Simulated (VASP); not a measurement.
# MgO2 (Pa-3) in VASP: a series of runs

One crystal, MgO2, is run at these levels: PBE, LAK, revTPSS, MS2; tasks: band structure.

Program: VASP 6.6.1. These are calculated values, not measurements. Logs are shortened: lines on timing, memory, paths and dates and some standing lists are left out, and cuts for length are marked.

## 1. The structure

Symmetry: Pa-3, No. 205, cubic system. The conventional cell has a = 4.829 Å, b = 4.829 Å, c = 4.829 Å, α = 90.00°, β = 90.00°, γ = 90.00°. Mg (site symmetry -3) has 6 O at 2.07 Å as nearest neighbours. O (site symmetry 3) is surrounded by 1 O at 1.50 Å.

The cell is a database's computed one.

## 2. Band structure, PBE

INCAR reads:

```
PREC = Accurate
ENCUT = 600
EDIFF = 1E-6
ISMEAR = -1
SIGMA = 0.05
LREAL = False
LASPH = True
NELM = 60
ALGO = Fast
ISIF = 2
LWAVE = False
LCHARG = False
GGA = PE
```

KPOINTS reads:

```
regular mesh
0
Gamma
  6 6 6
```

POSCAR reads:

```
MgO2
1.0
    4.8286124700      0.0000000000      0.0000000000
    0.0000000000      4.8286124700      0.0000000000
    0.0000000000      0.0000000000      4.8286124700
Mg O
4 8
Direct
    0.0000000000      0.0000000000      0.0000000000
    0.5000000000      0.0000000000      0.5000000000
    0.5000000000      0.5000000000      0.0000000000
    0.0000000000      0.5000000000      0.5000000000
    0.5894244400      0.9105755600      0.0894244400
    0.9105755600      0.0894244400      0.5894244400
    0.0894244400      0.5894244400      0.9105755600
    0.4105755600      0.4105755600      0.4105755600
    0.5894244400      0.5894244400      0.5894244400
    0.9105755600      0.4105755600      0.0894244400
    0.0894244400      0.9105755600      0.4105755600
    0.4105755600      0.0894244400      0.9105755600
```

KPOINTS_OPT reads:

```
path GXMGRX,MR
20
line-mode
reciprocal
 0.0000000000  0.0000000000  0.0000000000  G
 0.0000000000  0.5000000000  0.0000000000  X

 0.0000000000  0.5000000000  0.0000000000  X
 0.5000000000  0.5000000000  0.0000000000  M

 0.5000000000  0.5000000000  0.0000000000  M
 0.0000000000  0.0000000000  0.0000000000  G

 0.0000000000  0.0000000000  0.0000000000  G
 0.5000000000  0.5000000000  0.5000000000  R

 0.5000000000  0.5000000000  0.5000000000  R
 0.0000000000  0.5000000000  0.0000000000  X

 0.5000000000  0.5000000000  0.0000000000  M
 0.5000000000  0.5000000000  0.5000000000  R
```

Potentials or basis: VASP PAW PBE potentials, release 64 (Mg_sv_GW, O_GW).

Launch:

```bash
$ cat potpaw_PBE.64/Mg_sv_GW/POTCAR potpaw_PBE.64/O_GW/POTCAR > POTCAR
$ mpirun -np 1 vasp_std > vasp.out
```

OUTCAR:

```text
PREC = Accurate
   ENCUT = 600
   EDIFF = 1E-6
   ISMEAR = -1
   LREAL = False
   LASPH = True
   NELM = 60
   ISIF = 2
   GGA = PE

 ion  position               nearest neighbor table
   1  0.000  0.000  0.000-   5 2.07   6 2.07   7 2.07  10 2.07  11 2.07  12 2.07
   2  0.500  0.000  0.500-   5 2.07   6 2.07   8 2.07   9 2.07  11 2.07  12 2.07
   3  0.500  0.500  0.000-   5 2.07   7 2.07   8 2.07   9 2.07  10 2.07  12 2.07
   4  0.000  0.500  0.500-   6 2.07   7 2.07   8 2.07   9 2.07  10 2.07  11 2.07
   5  0.589  0.911  0.089-  12 1.50   2 2.07   3 2.07   1 2.07
   6  0.911  0.089  0.589-  11 1.50   2 2.07   4 2.07   1 2.07
   7  0.089  0.589  0.911-  10 1.50   3 2.07   4 2.07   1 2.07
   8  0.411  0.411  0.411-   9 1.50   3 2.07   4 2.07   2 2.07
   9  0.589  0.589  0.589-   8 1.50   3 2.07   4 2.07   2 2.07
  10  0.911  0.411  0.089-   7 1.50   3 2.07   4 2.07   1 2.07
  11  0.089  0.911  0.411-   6 1.50   2 2.07   4 2.07   1 2.07
  12  0.411  0.089  0.911-   5 1.50   2 2.07   3 2.07   1 2.07

  LATTYP: Found a simple cubic cell.
 ALAT       =     4.8286124700

  Lattice vectors:

 A1 = (   4.8286124700,   0.0000000000,   0.0000000000)
 A2 = (   0.0000000000,   4.8286124700,   0.0000000000)
 A3 = (   0.0000000000,   0.0000000000,   4.8286124700)

Analysis of symmetry for initial positions (statically):
=====================================================================
 Subroutine PRICEL returns:
 Original cell was already a primitive cell.

 Routine SETGRP: Setting up the symmetry group for a
 simple cubic supercell.

 Subroutine GETGRP returns: Found 24 space group operations
 (whereof  6 operations were pure point group operations)
 out of a pool of 48 trial point group operations.

The static configuration has the point symmetry S_6 .
 The point group associated with its full space group is T_h .

Analysis of symmetry for dynamics (positions and initial velocities):
=====================================================================
 Subroutine PRICEL returns:
 Original cell was already a primitive cell.

 Routine SETGRP: Setting up the symmetry group for a
 simple cubic supercell.

 Subroutine GETGRP returns: Found 24 space group operations
 (whereof  6 operations were pure point group operations)
 out of a pool of 48 trial point group operations.

The dynamic configuration has the point symmetry S_6 .
 The point group associated with its full space group is T_h .

 Subroutine INISYM returns: Found 24 space group operations
 (whereof  6 operations are pure point group operations),
 and found     1 'primitive' translations

----------------------------------------------------------------------------------------

                                     Primitive cell

  volume of cell :     112.5815

  direct lattice vectors                    reciprocal lattice vectors
     4.828612470  0.000000000  0.000000000     0.207098831  0.000000000  0.000000000
     0.000000000  4.828612470  0.000000000     0.000000000  0.207098831  0.000000000
     0.000000000  0.000000000  4.828612470     0.000000000  0.000000000  0.207098831

  length of vectors
     4.828612470  4.828612470  4.828612470     0.207098831  0.207098831  0.207098831

  position of ions in fractional coordinates (direct lattice)
     0.000000000  0.000000000  0.000000000
     0.500000000  0.000000000  0.500000000
     0.500000000  0.500000000  0.000000000
     0.000000000  0.500000000  0.500000000
     0.589424440  0.910575560  0.089424440
     0.910575560  0.089424440  0.589424440
     0.089424440  0.589424440  0.910575560
     0.410575560  0.410575560  0.410575560
     0.589424440  0.589424440  0.589424440
     0.910575560  0.410575560  0.089424440
     0.089424440  0.910575560  0.410575560
     0.410575560  0.089424440  0.910575560

  ion indices of the primitive-cell ions
   primitive index   ion index
                 1           1
                 2           2
                 3           3
                 4           4
                 5           5
                 6           6
                 7           7
                 8           8
                 9           9
                10          10
                11          11
                12          12

----------------------------------------------------------------------------------------

 KPOINTS: regular mesh

Automatic generation of k-mesh.
 Grid dimensions read from file:
 generate k-points for:    6    6    6

 Generating k-lattice:

  Cartesian coordinates                     Fractional coordinates (reciprocal lattice)
     0.034516472  0.000000000  0.000000000     0.166666667  0.000000000  0.000000000
     0.000000000  0.034516472  0.000000000     0.000000000  0.166666667  0.000000000
     0.000000000  0.000000000  0.034516472     0.000000000  0.000000000  0.166666667

  Length of vectors
     0.034516472  0.034516472  0.034516472

  Shift w.r.t. Gamma in fractional coordinates (k-lattice)
     0.000000000  0.000000000  0.000000000

 Subroutine IBZKPT returns following result:
 ===========================================

 Found     24 irreducible k-points:

 Following reciprocal coordinates:
            Coordinates               Weight
  0.000000  0.000000  0.000000      1.000000
  0.166667  0.000000  0.000000      6.000000
  0.333333  0.000000  0.000000      6.000000
  0.500000  0.000000  0.000000      3.000000
  0.166667  0.166667  0.000000     12.000000
  0.333333  0.166667  0.000000     12.000000
[... 16 lines left out ...]
  0.500000  0.500000  0.333333      6.000000
  0.500000  0.500000  0.500000      1.000000
   k-points           NKPTS =     24   k-points in BZ     NKDIM =     24   number of bands    NBANDS=     52
   number of dos      NEDOS =    301   number of ions     NIONS =     12
   total plane-waves  NPLWV =  64000
   dimension x,y,z NGX =    40 NGY =   40 NGZ =   40
   dimension x,y,z NGXF=    80 NGYF=   80 NGZF=   80
   ions per type =               4   8
   NGX,Y,Z   is equivalent  to a cutoff of  13.77, 13.77, 13.77 a.u.
   NGXF,Y,Z  is equivalent  to a cutoff of  27.54, 27.54, 27.54 a.u.
 SYSTEM =  unknown system
   PREC   = accura    normal or accurate (medium, high low for compatibility)
   ISTART =      0    job   : 0-new  1-cont  2-samecut
   ICHARG =      2    charge: 1-file 2-atom 10-const
   ISPIN  =      1    spin polarized calculation?
   LNONCOLLINEAR =      F non collinear calculations
   LSORBIT =      F    spin-orbit coupling
   LASPH  =      T    aspherical Exc in radial PAW
   ENCUT  =  600.0 eV  44.10 Ry    6.64 a.u.   9.64  9.64  9.64*2*pi/ulx,y,z
   NELM   =     60;   NELMIN=  2; NELMDL= -5     # of ELM steps
   EDIFF  = 0.1E-05   stopping-criterion for ELM
   LREAL  =      F    real-space projection
   EDIFFG = 0.1E-04   stopping-criterion for IOM
   NSW    =      0    number of steps for IOM
   IBRION =     -1    ionic relax: 0-MD 1-quasi-New 2-CG
   NFREE  =      0    steps in history (QN), initial steepest desc. (CG)
   ISIF   =      2    stress and relaxation
   ISYM   =      2    0-nonsym 1-usesym 2-fastsym
   POTIM  = 0.5000    time-step for ionic-motion
   TEBEG  =    0.0;   TEEND  =   0.0 temperature during run
   PSTRESS=    0.0 pullay stress
   NELECT =      88.0000    total number of electrons
   NUPDOWN=      -1.0000    fix difference up-down
   EMIN   =  10.00;   EMAX   =-10.00  energy-range for DOS
   EFERMI =   0.00;   METHOD = LEGACY
   ISMEAR =    -1;   SIGMA  =   0.05  broadening in eV -4-tet -1-fermi 0-gaus
   EFERMI_NEDOS =   21; number of points for ismear=-14 and -15
   IALGO  =     68    algorithm
   IMIX   =      4    mixing-type and parameters
     AMIX     =   0.40;   BMIX     =  1.00
     AMIX_MAG =   1.60;   BMIX_MAG =  1.00
  volume/ion in A,a.u.               =       9.38        63.31
  Fermi-wavevector in a.u.,A,eV,Ry     =   1.508042  2.849786 30.942233  2.274190
  Thomas-Fermi vector in A             =   2.618548
   LORBIT       =      0    0 simple, 1 ext, 2 COOP (PROOUT), +10 PAW based schemes
   GGA     = PE    functional components
   LHFCALC =     F    Hartree Fock is set to
   AEXX    =    0.0000 exact exchange contribution
   IVDW    =     0    specifies the selected vdW correction
   LEPSILON=     F    determine dielectric tensor
   LRPA    =     F    only Hartree local field effects (RPA)
 non-spin polarized calculation
 RMM-DIIS sequential band-by-band and
  energy-cutoff  :      600.00
  volume of cell :      112.58
 maximum number of plane-waves:      3840
 NGX is ok and might be reduce to    40
   NGX = 19   NGY = 19   NGZ = 19

 number of electron      88.0000113 magnetization

 Free energy of the ion-electron system (eV)
  ---------------------------------------------------
  ext. energy  EPLUGINS =         0.00000000
  ---------------------------------------------------
  free energy    TOTEN  =      -122.79245564 eV

  energy without entropy =     -122.79245564  energy(sigma->0) =     -122.79245564

 E-fermi :   4.3982     XC(G=0): -10.9976

 val. band max:        3.3254592767   @ k =   0.0000   0.0000   0.0000
 cond. band min:       7.2846450434   @ k =   0.3333   0.1667   0.1667
 fundamental gap:      3.9591857667
 Fermi energy:         4.3982017246

 k-point     1 :       0.0000    0.0000    0.0000
  band No.  band energies     occupation
      1     -69.3544      2.00000
      2     -69.3528      2.00000
      3     -69.3528      2.00000
      4     -69.3528      2.00000
      5     -36.1314      2.00000
      6     -36.1314      2.00000
[... 44 lines left out ...]
     51      14.7472      0.00000
     52      15.4302      0.00000
[... 1263 lines left out ...]
     51      13.0287      0.00000
     52      14.5599      0.00000

------------------------ aborting loop because EDIFF is reached ----------------------------------------

  FORCE on cell =-STRESS in cart. coord.  units (eV):
  Direction    XX          YY          ZZ          XY          YZ          ZX
  --------------------------------------------------------------------------------------
  -------------------------------------------------------------------------------------
  Total        3.6019468      3.6019468      3.6019468      0.0000000      0.0000000      0.0000000
  in kB       51.2602620     51.2602620     51.2602620      0.0000000      0.0000000      0.0000000
  external PRESSURE =      51.2602620 kB  Pullay stress =       0.0000000 kB

 VOLUME and BASIS-vectors are now :
 -----------------------------------------------------------------------------
  energy-cutoff  :      600.00
  volume of cell :      112.58
      direct lattice vectors                 reciprocal lattice vectors
     4.828612470  0.000000000  0.000000000     0.207098831  0.000000000  0.000000000
     0.000000000  4.828612470  0.000000000     0.000000000  0.207098831  0.000000000
     0.000000000  0.000000000  4.828612470     0.000000000  0.000000000  0.207098831

 POSITION                                       TOTAL-FORCE (eV/Angst)
 -----------------------------------------------------------------------------------
      0.00000      0.00000      0.00000        -0.000000     -0.000000     -0.000000
      2.41431      0.00000      2.41431        -0.000000     -0.000000     -0.000000
      2.41431      2.41431      0.00000        -0.000000     -0.000000     -0.000000
      0.00000      2.41431      2.41431        -0.000000     -0.000000     -0.000000
      2.84610      4.39682      0.43180        -0.014841      0.014841     -0.014841
      4.39682      0.43180      2.84610         0.014841     -0.014841     -0.014841
      0.43180      2.84610      4.39682        -0.014841     -0.014841      0.014841
      1.98251      1.98251      1.98251         0.014841      0.014841      0.014841
      2.84610      2.84610      2.84610        -0.014841     -0.014841     -0.014841
      4.39682      1.98251      0.43180         0.014841      0.014841     -0.014841
      0.43180      4.39682      1.98251        -0.014841      0.014841      0.014841
      1.98251      0.43180      4.39682         0.014841     -0.014841      0.014841
 -----------------------------------------------------------------------------------
    total drift:                               -0.000000      0.000000      0.000000

  FREE ENERGIE OF THE ION-ELECTRON SYSTEM (eV)
  ---------------------------------------------------
  free  energy   TOTEN  =      -122.7924556397 eV

  energy  without entropy=     -122.7924556396  energy(sigma->0) =     -122.79245564
```

It took 15 min on 1 thread of Intel Xeon Platinum 8259CL at 2.50GHz (Skylake/Cascade Lake), shared host; peak memory 0.39 GiB.

Results:

* Free energy: -122.7925 eV
* Pressure: 5.1 GPa
* Largest force: 0.026 eV/Å
* Band gap on the k mesh: 3.96 eV, indirect (least direct gap 4.08 eV)
* Band gap along the path: 3.94 eV, indirect (least direct gap 4.06 eV)

Forces in eV/Å, atoms in the order of the input:
```
Mg   0.000  0.000  0.000
Mg   0.000  0.000  0.000
Mg   0.000  0.000  0.000
Mg   0.000  0.000  0.000
O   -0.015  0.015 -0.015
O    0.015 -0.015 -0.015
O   -0.015 -0.015  0.015
O    0.015  0.015  0.015
O   -0.015 -0.015 -0.015
O    0.015  0.015 -0.015
O   -0.015  0.015  0.015
O    0.015 -0.015  0.015
```

Levels at the corners of the path, in eV from the valence-band top:
```csv
point,band 41,band 42,band 43,band 44,band 45,band 46,band 47,band 48
Γ,-0.49,-0.49,0.00,0.00,4.57,4.58,4.58,4.58
X,-0.71,-0.71,-0.12,-0.12,4.02,4.02,4.44,4.44
X,-0.71,-0.71,-0.12,-0.12,4.02,4.02,4.44,4.44
M,-0.48,-0.48,-0.48,-0.48,4.22,4.22,4.22,4.22
M,-0.48,-0.48,-0.48,-0.48,4.22,4.22,4.22,4.22
Γ,-0.49,-0.49,0.00,0.00,4.57,4.58,4.58,4.58
Γ,-0.49,-0.49,0.00,0.00,4.57,4.58,4.58,4.58
R,-0.55,-0.55,-0.55,-0.55,4.51,4.51,4.51,4.51
R,-0.55,-0.55,-0.55,-0.55,4.51,4.51,4.51,4.51
X,-0.71,-0.71,-0.12,-0.12,4.02,4.02,4.44,4.44
M,-0.48,-0.48,-0.48,-0.48,4.22,4.22,4.22,4.22
R,-0.55,-0.55,-0.55,-0.55,4.51,4.51,4.51,4.51
```

(Continued in part 2 of 3.)
